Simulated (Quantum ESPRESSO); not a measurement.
## BaH2 in Quantum ESPRESSO: the effect of functional

BaH2:

```
Ba H
1.0
     4.46203    0.00000    0.00000
    -2.23101    3.86423    0.00000
     0.00000    0.00000    6.05529
Ba H
2 4
Direct
  0.33333 0.66667 0.25000
  0.66667 0.33333 0.75000
  0.00000 0.00000 0.00000
  0.00000 0.00000 0.50000
  0.66667 0.33333 0.25000
  0.33333 0.66667 0.75000
```

The cell comes from a database or a generator and needn't be the stable form of this composition.

Alike in all runs:

* Program: Quantum ESPRESSO 7.5
* Task: dielectric tensor
* Cutoff: 612 eV
* Density cutoff: 4898 eV
* k mesh: 6 × 6 × 4, shifted
* Occupations: fermi-dirac, width 0.05 eV
* Spin: no spin polarisation

```tsv
functional	potentials or basis	pressure (GPa)	dielectric constant (mean)
LDA	GBRV 1.5 LDA	-3.3	5.35
PBEsol	GBRV 1.5 PBEsol	-2.1	5.23
WC	GBRV 1.5 PBE	-2.2	5.19
BLYP	GBRV 1.5 PBE	1.5	4.66
AM05	GBRV 1.5 PBE	?	?
```

Problem. What does the run with functional AM05 give?

Solution. Pressure -1.4 GPa; dielectric constant 5.21 mean.

Caveats: the potentials were made for another functional, which shifts forces and pressure (some runs); the cell is more than 3 GPa from zero pressure, which shifts response properties (some runs).

Cost: 5 timed runs behind this (inputs of 6 atoms) took 4.3 to 4.7 min of wall time each (median 4.4 min), on one thread of Arm Neoverse V1. The hosts were shared, so the times are rough.
